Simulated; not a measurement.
The system is ZrTiN2.

```
Zr Ti N
1.0
     1.57391    0.90870    5.11815
    -1.57391    0.90870    5.11815
     0.00000   -1.81740    5.11815
Zr Ti N
1 1 2
Direct
  0.50000 0.50000 0.50000
  0.00000 0.00000 0.00000
  0.25633 0.25633 0.25633
  0.74367 0.74367 0.74367
```

The cell comes from a database or a generator and needn't be the stable form of this composition.

Base run:

| Property | Result |
| --- | --- |
| Program | unnamed code |
| Functional | r2SCAN |
| Potentials or basis | all-electron LAPW, scalar-relativistic |
| Cutoff | 302 eV (chosen from the basis error) |
| Basis error allowed | 0.002 eV/atom |
| k mesh | 10 × 10 × 10 |
| Occupations | fermi-dirac, width 0.05 eV |
| Spin | no spin polarisation |

Its results: pressure -5.0 GPa; largest force 0.223 eV/Å.

Question: The run is repeated on the same cell with these changes: functional from r2SCAN to PBEsol. What comes out?

Answer: Pressure -10.3 GPa; largest force 0.201 eV/Å.

Wall-clock times with 4 atoms in the input: r2SCAN band structure, 48 s; PBEsol band structure, 54 s. They ran on 2 threads of AMD EPYC 7R43 (Zen 3). Each time covers all that its run computed. The hosts were shared, and the program was a development build.
